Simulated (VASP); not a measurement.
Al2O3: dielectric tensor with PBEsol

The system is Al2O3.

```
CELL_PARAMETERS angstrom
2.39880 1.38495 4.46271
-2.39880 1.38495 4.46271
0.00000 -2.76990 4.46271
ATOMIC_POSITIONS crystal
Al 0.69320 0.69320 0.69320
Al 0.30680 0.30680 0.30680
Al 0.50000 0.50000 0.50000
Al 0.00000 0.00000 0.00000
O 0.10797 0.39604 0.72036
O 0.27964 0.89203 0.60396
O 0.60396 0.27964 0.89203
O 0.39604 0.72036 0.10797
O 0.72036 0.10797 0.39604
O 0.89203 0.60396 0.27964
```

Measurements of this composition are mostly on another form, of space group No. 167.

```
Program                : VASP 6.6.1
Task                   : dielectric tensor
Functional             : PBEsol
Potentials or basis    : VASP PAW PBE potentials, release 64 (Al, O)
Cutoff                 : 520 eV
k mesh                 : 5 × 5 × 5
Occupations            : gaussian, width 0.02 eV
Spin                   : no spin polarisation
Further INCAR settings : ALGO = Fast; EDIFF = 1e-08
```

| Property | Result |
| --- | --- |
| Band gap on the k mesh | 5.97 eV, indirect (least direct gap 5.99 eV) |
| Electronic dielectric tensor (diagonal) | 3.19, 3.19, 3.05 |
| Born charges (mean of the diagonal) | Al +2.75, +3.05, +2.85; O -1.90 e |

Levels at points of the mesh, in eV from the valence-band top:
```csv
k point,band 21,band 22,band 23,band 24,band 25,band 26,band 27,band 28
"(0.00, 0.00, 0.00)",-0.78,-0.05,-0.02,-0.02,5.97,8.87,10.81,11.57
```

Electronic dielectric tensor:
```
3.19 0.00 0.00
0.00 3.19 0.00
0.00 0.00 3.05
```

Born effective charge tensors (e):
atom 1, Al
```
 2.94 -0.04  0.00
 0.04  2.94  0.00
 0.00  0.00  2.37
```
atom 2, Al
```
 2.94 -0.04  0.00
 0.04  2.94  0.00
 0.00  0.00  2.37
```
atom 3, Al
```
 2.76  0.02  0.00
-0.02  2.76  0.00
 0.00  0.00  3.64
```
atom 4, Al
```
 3.13  0.07  0.00
-0.07  3.13  0.00
 0.00  0.00  2.30
```
atom 5, O
```
-1.92 -0.12 -0.05
-0.12 -2.00 -0.21
-0.12 -0.23 -1.78
```
atom 6, O
```
-2.09  0.02  0.21
 0.02 -1.84  0.06
 0.26  0.01 -1.78
```
atom 7, O
```
-1.88  0.10 -0.16
 0.10 -2.04  0.15
-0.13  0.22 -1.78
```
atom 8, O
```
-1.88  0.10 -0.16
 0.10 -2.04  0.15
-0.13  0.22 -1.78
```
atom 9, O
```
-2.09  0.02  0.21
 0.02 -1.84  0.06
 0.26  0.01 -1.78
```
atom 10, O
```
-1.92 -0.12 -0.05
-0.12 -2.00 -0.21
-0.12 -0.23 -1.78
```

It took 7.6 min on 1 thread of Intel(R) Xeon(R) 6975P-C (Granite Rapids), on a shared host, peak memory 0.51 GiB.

Caveat: an odd mesh through Γ misses points on the zone boundary, where band edges often lie. PBEsol gaps usually lie below the measured ones, often by a third to a half.
